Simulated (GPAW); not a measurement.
Crystal: TaSe2.

```xyz
3
Lattice="3.5098 0.0000 0.0000 -1.7549 3.0396 0.0000 0.0000 0.0000 6.5996" Properties=species:S:1:pos:R:3 pbc="T T T"
Ta    0.0000    0.0000    0.0000
Se    0.0000    2.0264    1.6275
Se    1.7549    1.0132    4.9721
```

The cell is a database's computed one.

```yaml
Program: GPAW 26.7.0
Task: relaxation of cell and atoms
Functional: BLYP
Dispersion: D3(BJ)
Potentials_or_basis: PAW data sets generated in the run's folder for this functional
Cutoff: 600 eV
Basis: pw
k_mesh: 9 × 9 × 4
Occupations: fermi-dirac, width 0.05 eV
Spin: no spin polarisation
```

At the start: pressure -0.8 GPa; volume 23.47 Å³/atom.

Problem. How do energy, volume and symmetry change on relaxing?

Solution. Over 19 steps the energy falls by 53.7 meV/atom and the volume is 20.79 Å³/atom (-11.4 %); space group P-3m1 (No. 164, to 0.05 Å).

The path:
| step | energy change (eV) | largest force (eV/Å) | pressure (GPa) | volume (Å³) |
| --- | --- | --- | --- | --- |
| 1 | 0.0000 | 0.5314 | -0.79 | 70.41 |
| 2 | -0.0060 | 0.4755 | -1.03 | 70.33 |
| 3 | -0.0164 | 0.3790 | -1.42 | 70.14 |
| 4 | -0.0297 | 0.2701 | -1.82 | 69.79 |
| 5 | -0.0447 | 0.1814 | -2.04 | 69.23 |
| 6 | -0.0627 | 0.1362 | -1.98 | 68.44 |
| 7 | -0.0828 | 0.1399 | -1.57 | 67.45 |
| 8 | -0.1028 | 0.1771 | -0.90 | 66.32 |
| 9 | -0.1226 | 0.2155 | -0.08 | 65.04 |
| 10 | -0.1408 | 0.1910 | 0.54 | 63.77 |
| 11 | -0.1546 | 0.0559 | 0.62 | 62.70 |
| 12 | -0.1578 | 0.1552 | 0.27 | 61.90 |
| 13 | -0.1580 | 0.1452 | 0.29 | 61.91 |
| 14 | -0.1585 | 0.1263 | 0.34 | 61.93 |
| 15 | -0.1592 | 0.1007 | 0.40 | 61.97 |
| 16 | -0.1598 | 0.0714 | 0.45 | 62.03 |
| 17 | -0.1604 | 0.0424 | 0.48 | 62.12 |
| 18 | -0.1609 | 0.0179 | 0.45 | 62.23 |
| 19 | -0.1612 | 0.0012 | 0.37 | 62.37 |

Final structure:
```xyz
3
Lattice="3.4703 0.0000 0.0000 -1.7351 3.0054 0.0000 0.0000 0.0000 5.9799" Properties=species:S:1:pos:R:3 pbc="T T T"
Ta    0.0000    0.0000    0.0000
Se    0.0000    2.0036    1.6548
Se    1.7351    1.0018    4.3252
```

Caveat: the real-space grid changes only in steps as the cell moves.

Cost: the BLYP+D3(BJ) cell relaxation behind this (3 atoms in its input) took 8.5 min (wall time) on one thread of Arm Neoverse V2. The host was shared with other jobs, which can slow a run.
